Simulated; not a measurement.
# CaZnF4: the band gap up the ladder of functionals

The task here is to estimate one member of a computed series from the others.

The runs shown are made with an electronic-structure code. PAW datasets, plane waves. (Simulation; spin polarisation is off.)

### The system as given

The cell was relaxed beforehand with r2SCAN.

Space group I4_1/a (No. 88), tetragonal; conventional cell a = 5.257 Å, c = 10.987 Å, 12.65 Å³ an atom. Ca has 8 F at 2.32–2.37 Å; Zn has 4 F at 1.93 Å; F has 1 Zn at 1.93 Å and 2 Ca at 2.32–2.37 Å.

Coordinates:

```xyz
12
Lattice="-2.6283 2.6283 5.4936 2.6283 -2.6283 5.4936 2.6283 2.6283 -5.4936" Properties=species:S:1:pos:R:3 pbc="T T T"
Ca    0.0000    0.0000    5.4936
Ca    2.6283    0.0000    2.7468
Zn    0.0000    0.0000    0.0000
Zn    0.0000    2.6283    2.7468
F     1.3643    0.9433    0.9808
F     1.6849    1.3643   -1.7660
F     1.2640    1.6849    6.4744
F     0.9433    1.2640    3.7276
F     1.2640   -0.9433    7.2596
F     0.9433    3.8923   -0.9808
F     1.3643    3.5716    1.7660
F     1.6849   -1.2640    4.5128
```

The first run:

File input.yaml:

```yaml
crystal:
  lattice:
    - [-2.628285299, 2.628285299, 5.4936004289]
    - [2.628285299, -2.628285299, 5.4936004289]
    - [2.628285299, 2.628285299, -5.4936004289]
  atoms:
    - { symbol: Ca, position: [0.5, 0.5, 0.0] }
    - { symbol: Ca, position: [0.25, 0.75, 0.5] }
    - { symbol: Zn, position: [0.0, 0.0, 0.0] }
    - { symbol: Zn, position: [0.75, 0.25, 0.5] }
    - { symbol: F, position: [0.26872943, 0.3488038917, 0.438995844] }
    - { symbol: F, position: [0.0988038917, 0.1598080477, 0.5800744617] }
    - { symbol: F, position: [0.9098080477, 0.829733586, 0.561004156] }
    - { symbol: F, position: [0.579733586, 0.51872943, 0.4199255383] }
    - { symbol: F, position: [0.48127057, 0.9011961083, 0.061004156] }
    - { symbol: F, position: [0.6511961083, 0.0901919523, 0.9199255383] }
    - { symbol: F, position: [0.8401919523, 0.420266414, 0.938995844] }
    - { symbol: F, position: [0.170266414, 0.73127057, 0.0800744617] }
kpoints:
  mp_grid: { grid: [8, 8, 8] }
  band_path:
    path:
      - [[0.0, 0.0, 0.0], [4.424278980496e-18, -4.424278980496e-18, 0.5], [0.25, 0.25, 0.25], [-1.053375868252e-17, 0.5, 1.053375868252e-17], [0.0, 0.0, 0.0], [0.5, 0.5, -0.5], [0.3072230344243, 0.6927769655757, -0.3072230344243]]
      - [[-0.3072230344243, 0.3072230344243, 0.3072230344243], [0.0, 0.0, 0.0]]
      - [[4.424278980496e-18, -4.424278980496e-18, 0.5], [-0.1144460688485, 0.1144460688485, 0.5]]
      - [[0.5, 0.5, -0.1144460688485], [0.5, 0.5, -0.5]]
    npoints: 10
hamiltonian:
  xc: pbe
scf:
  occupations: { method: fermi_dirac, width: 0.02 }
  n_extra_bands: 7
output:
  forces: true
  stress: true
  eigenvalues: true
```

Command:

```
$ dft run input.yaml --threads 4 --pin off --max-ram 7372MiB --backend cpu --events-out ev --progress --plain --runs-dir out
```

Steps of the session up to this table: Band structure with PBE; Single point with r2SCAN; HSE06 at the same geometry; Single point with PBE0; LDA; DDH-PBE0 at the same geometry; Hartree-Fock at the same geometry.

One of the session's tables, all rows but one given; the rest of the session is left out.

| level | gap (eV) |
| --- | --- |
| PBE | ? |
| r2SCAN | 6.05 |
| HSE06 | 7.76 |
| PBE0 | 8.51 |
| LDA | 5.14 |
| DDH-PBE0 | 10.66 |
| Hartree-Fock | 18.10 |

Q: Estimate the row for PBE from the others.

The run gave: gap (eV): 5.39. In the column «gap (eV)» it lies between LDA (5.14) and r2SCAN (6.05).

Meshes: PBE 8×8×8, r2SCAN 8×8×8, HSE06 4×4×4, PBE0 4×4×4, LDA 8×8×8, DDH-PBE0 4×4×4, Hartree-Fock 4×4×4

In words: LDA gives the least gap, 5.14 eV, and Hartree-Fock the largest, 18.10 eV. Against HSE06, PBE is short by 2.37 eV, at 70 % of it, and r2SCAN 78 %. PBE0 lies 0.76 eV above HSE06, which differs from it by screening the long-range exchange.

Limits of these values: Warnings in the runs' records: stress scf threshold loose, stress exchange threshold loose.

Timing: 7 timed runs behind this (inputs of 12 atoms) took 28 s to 8.6 min of wall time each (median 6.1 min), on 4 threads of Arm Neoverse N1. Of these: LDA single point, 28 s; PBE band structure, 31 s; r2SCAN single point, 59 s; HSE06 single point, 6.1 min; PBE0 single point, 6.2 min. The times give a sense of scale, and aren't a controlled comparison. The hosts were shared, and the program was a development build.
